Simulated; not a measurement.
**InGa3N4: Li interstitial**

Theory: DFT PBE, scalar-relativistic, plane waves, PAW. (420 eV cutoff, 3×3×2 k-mesh, shifted by half a step, Gaussian smearing of 0.01 eV, collinear spin)

Host crystal, relaxed:

```
In Ga N
1.0
     3.30353    0.00000    0.00000
    -1.65176    2.86094    0.00000
     0.00000    0.00000   10.83082
In Ga N
1 3 4
Direct
  0.00000 0.00000 0.99831
  0.66667 0.33333 0.25918
  0.66667 0.33333 0.73804
  0.00000 0.00000 0.49849
  0.66667 0.33333 0.07958
  0.66667 0.33333 0.55609
  0.00000 0.00000 0.31662
  0.00000 0.00000 0.79549
```

Supercell of 32 atoms, rows in host cell vectors: 0 2 0; -2 -2 0; 0 0 1. Atoms relax at the host's cell, keeping the symmetry that the supercell leaves at the site. The cell is small, so energies carry finite-size errors of tenths of an eV. The host's Kohn–Sham gap is 0.59 eV. Atoms are taken from and returned to the elements' standard states.

Defect: Li interstitial at (0.250, 0.625, 0.886) of the host cell.

What is the formation energy of the neutral defect?

1.48 eV.

Does the neutral defect carry a moment, and how do its surroundings relax?

It changes the cell's moment by 0.56 μB (a fraction, from partly filled bands). The nearest neighbours before are 2 N at 2.05 Å, 2 In at 2.17 Å, 1 Ga at 2.32 Å, 1 N at 2.36 Å; after relaxation the atoms near the site are 3 N at 1.96 Å, 3 Ga at 2.36 Å; the largest move is 0.48 Å.

Time and hardware: 6 of the runs behind this took 3.3 s to 6.4 min of wall time each (median 17 s), on 1 to 4 threads of Arm Neoverse V2 or Intel Xeon 6975P-C (Granite Rapids), where recorded. For example: PBE single point (32 atoms), 5.7 s on 4 threads; PBE relaxation (33 atoms), 6.4 min on 4 threads. Each time covers all that its run computed. Some machines were shared with other jobs. The program was a development build.
